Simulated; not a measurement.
# Several inputs for SrH₄O₃

Cell: a computed structure from the Materials Project (it need not be an observed phase), atoms as given.

```cif
data_SrH4O3
_symmetry_space_group_name_H-M 'P2_1'
_symmetry_Int_Tables_number 4
_cell_length_a 3.6641
_cell_length_b 6.6215
_cell_length_c 6.1227
_cell_angle_alpha 90.000
_cell_angle_beta 90.024
_cell_angle_gamma 90.000
loop_
_atom_site_label
_atom_site_type_symbol
_atom_site_symmetry_multiplicity
_atom_site_Wyckoff_symbol
_atom_site_fract_x
_atom_site_fract_y
_atom_site_fract_z
Sr Sr 2 a 0.9991 0.7510 0.3701
H3 H 2 a 0.7881 0.8276 0.8785
H4 H 2 a 0.2071 0.8287 0.8786
H7 H 2 a 0.4946 0.5976 0.0308
H9 H 2 a 0.5013 0.6017 0.7052
O11 O 2 a 0.9974 0.8759 0.7862
O13 O 2 a 0.4983 0.7418 0.0568
O15 O 2 a 0.4999 0.5353 0.5643
```

One atom of each set is listed.

Reference run. Level of theory: DFT, PBE, plane waves and PAW, scalar-relativistic, 420 eV cutoff, Γ-centred 7×4×4 k-points, Fermi–Dirac smearing 0.02 eV.

It gives V_zz (10²¹ V/m²) O15 12.69 (η 0.08), H9 4.47 (η 0.00), Sr 4.05 (η 0.77), among others. Each of these runs changes the input as listed (caps on SCF iterations aside):

A. basis.ecutrho_ratio: not typed → 6
B. hamiltonian.xc: pbe → pbesol; total_charge: not typed → -1

Problem. Which of these changes matter for the gradients?

Solution. 

```json
{"run": "A", "O15 V_zz (η)": "12.70 (0.08)", "H9 V_zz (η)": "4.46 (0.00)", "Sr V_zz (η)": "4.05 (0.77)", "largest change of a gradient tensor, all atoms": "0.01", "note": "converged"}
{"run": "B", "O15 V_zz (η)": "10.67 (0.07)", "H9 V_zz (η)": "4.34 (0.01)", "Sr V_zz (η)": "-2.48 (0.87)", "largest change of a gradient tensor, all atoms": "2.11", "note": "converged; another functional; cell charge -1 on a uniform background; no gap left; on Sr the largest value lies along another axis; odd number of electrons without spin polarisation"}
```

Run B moves them most, on O15 (V_zz from 12.69 to 10.67); against its own size the tensor moves most on Sr among sites above 0.3 (by 1.83, V_zz from 4.05 to -2.48).

Run B changes hamiltonian.xc, total_charge together, so the table can't tell their shares apart.

On the reference run: The largest force is 0.4 eV/Å, so the atoms aren't at the calculated equilibrium and relaxing them would move these values. Without spin–orbit coupling (the program notes it for Sr) the gradients can shift by some per cent, and by up to a factor of two, as the program warns. The lattice is static: at room temperature water may turn and average the couplings of its hydrogen.

Timing: 3 timed runs behind this (inputs of 16 atoms) took 49 to 59 s of wall time each, on one thread of Arm Neoverse V1. Launch command: `dft run input.yaml --threads 1 --pin off --max-ram 2560MiB --backend cpu --events-out ev --progress --plain --runs-dir out`. The hosts were shared, so the times are rough. The program was a development build.
